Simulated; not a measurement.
# Elastic constants of Ti2O: input and output

Method: DFT PBE, scalar-relativistic, plane waves, PAW.

Launched with:
```bash
dft run input.yaml --threads 1 --pin off --max-ram 3072MiB --backend cpu --events-out ev --progress --plain --runs-dir out
```

Input (bare energies are in eV):
```yaml
crystal:
  lattice:
    - [2.9793166768, 0.0, 0.0]
    - [-1.4896583384, 2.580163928, 0.0]
    - [0.0, 0.0, 4.8111741245]
  atoms:
    - { symbol: Ti, position: [0.6666666667, 0.3333333333, 0.2654839665] }
    - { symbol: Ti, position: [0.3333333333, 0.6666666667, 0.7345160335] }
    - { symbol: O, position: [0.0, 0.0, 0.0] }
basis:
  ecutwfc: 420
kpoints:
  mp_grid: { grid: [18, 18, 10] }
hamiltonian:
  xc: pbe
scf:
  occupations: { method: fermi_dirac, width: 0.15 }
output:
  forces: true
  stress: true
  eigenvalues: true
elastic:
  mode: clamped_ion
  amplitude: 0.005
  stencil: two_point
```

From the output:
```
--- Elastic constants: 3 strain directions × 2 members + reference (group order 12) ---
  dense FFT box of the reference and of every strained cell: 24×24×36
  strains applied: 11, 33, 23; error gains: componentwise 1.00 (the most a stress slope's error grows in a printed constant), spectral 1.41 (1 for all six strains in a standard setting)
  C = ∂σ_k/∂η_j (tension-positive GPa; Voigt order 11 22 33 23 13 12):
       342.348     99.423    104.543     33.860      0.000     -0.000
        99.423    342.348    104.543    -33.860      0.000      0.000
       104.546    104.546    340.240     -0.000      0.000      0.000
        33.875    -33.875     -0.000    106.835      0.000     -0.000
         0.000     -0.000      0.000     -0.000    106.835     33.875
         0.000     -0.000      0.000     -0.000     33.860    121.462
  reference stress σ⁰ (GPa):      0.000      0.000     -0.000     -0.000     -0.000      0.000
  C* (energy form; C + prestress term) asymmetry max|C*_kj − C*_jk| = 1.559e-2 GPa — a small one proves nothing (zero by symmetry where the batch's group is 432, −43m or m−3m); a large one is finite-difference/SCF noise where every solve ...
  moduli (Voigt/Reuss/Hill, GPa): K = 182.44/182.44/182.44   G = 114.79/106.11/110.45   E = 275.71   ν = 0.248
  mechanically stable: yes (min eigenvalue of sym C = 79.50 GPa)
  strain η (Voigt 11):  stress-route row diagonal C_11 = 342.35 GPa, energy-path curvature d²(F+E_count+ΔE)/dδ²/Ω₀ = 342.32 GPa
         δ    σ_11 (GPa) F (eV) n_scf n_hpsi n_pw
    -5.000e-3      -1.7415       -5569.7474736       9  380201    756
     5.000e-3       1.6820       -5569.7475053       7  301425    756
  strain η (Voigt 33):  stress-route row diagonal C_33 = 340.24 GPa, energy-path curvature d²(F+E_count+ΔE)/dδ²/Ω₀ = 340.20 GPa
         δ    σ_33 (GPa) F (eV) n_scf n_hpsi n_pw
    -5.000e-3      -1.7272       -5569.7474811      10  152841    744
     5.000e-3       1.6752       -5569.7475107       7  113372    756
  strain η (Voigt 23):  stress-route row diagonal C_44 = 106.84 GPa, energy-path curvature d²(F+E_count+ΔE)/dδ²/Ω₀ = 106.82 GPa
         δ    σ_23 (GPa) F (eV) n_scf n_hpsi n_pw
    -5.000e-3      -0.5316       -5569.7481730       8  355649    756
     5.000e-3       0.5367       -5569.7481715       7  301916    756
```

Time: 2.8 min on 1 thread of Intel(R) Xeon(R) Platinum 8488C (Sapphire Rapids), with other jobs on the host, peak memory 1 GiB.

In a metal, frequencies and elastic constants depend on the k mesh and the smearing, soft modes and shear constants most. Spin polarisation was left out, and a magnetic state may lie lower. A semilocal functional can close a gap that the real compound has.

Clamped-ion constants are upper bounds: once the atoms relax, a strain can turn out softer or unstable.